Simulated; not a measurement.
**BaFe$_{2}$P$_{2}$**

```yaml
crystal:
  lattice:
    - [-1.92000, 1.92000, 6.22100]
    - [1.92000, -1.92000, 6.22100]
    - [1.92000, 1.92000, -6.22100]
  atoms:
    - { symbol: Ba, position: [0.00000, 0.00000, 0.00000] }
    - { symbol: Fe, position: [0.75000, 0.25000, 0.50000] }
    - { symbol: Fe, position: [0.25000, 0.75000, 0.50000] }
    - { symbol: P, position: [0.34560, 0.34560, 0.00000] }
    - { symbol: P, position: [0.65440, 0.65440, 0.00000] }
```

Atoms are numbered in the order listed.

Conventional cell: a = 3.840 Å, b = 3.840 Å, c = 12.442 Å, α = 90.00°, β = 90.00°, γ = 90.00°. Around Ba (atom 1) lie 8 P at 3.33 Å and 8 Fe at 3.66 Å. Fe (atom 2) is surrounded by 4 P at 2.26 Å. P (atom 4) is surrounded by 4 Fe at 2.26 Å.

The cell comes from COD entry 7221161, which wasn't checked; take it as a given geometry.

Spin–orbit coupling is left out, though it moves levels of the heavy atoms by tenths of an eV or more.

Methods: DFT, PBE, all-electron LAPW, scalar-relativistic; DFT, PBE, PAW with the program's default frozen-core files, scalar-relativistic.

For LAPW: a Γ-centred 8×8×10 k mesh, Fermi–Dirac smearing of 0.03 eV, basis error target 1 meV/atom, spin-polarised from start moments Fe2 3, Fe3 3 μB (the moments died away, and the run ended non-magnetic); this mesh doesn't keep the crystal's whole symmetry, which leaves small spurious terms. PAW takes a cutoff of 420 eV at this cell. The runs share mesh, smearing and spin set-up. Values come from LAPW unless marked.

| Property | Result |
| --- | --- |
| Band gap | none: bands cross the Fermi level, a metal |
| Pressure at this cell | -4.66 GPa |
| Stress xx, yy, zz (compression positive) | -4.71, -4.71, -4.56 GPa |
| Largest force | 1.254 eV/Å on P4 |
| Löwdin charges (with 0.99 e of the cell spilling out of the atomic basis, so their sizes and signs hang on that basis) | Ba1 1.64, Fe2 0.35, P4 -0.68 e |
| Volume per atom | 18.35 Å³ |

(1) Give the computed value. Bader charges (from the PAW run).

(2) Density of states at the Fermi level (0.2 eV bin): what does the calculation give?

Results:

(1) Ba1 +1.25, Fe2 +0.27, P4 -0.90 e.

(2) 3.05 states/eV per cell.

Of two timed runs behind this (inputs of 5 atoms), the shorter needed 2.3 min of wall time and the longer 9.3 min, on 2 threads (processor not recorded). The program was a development build.
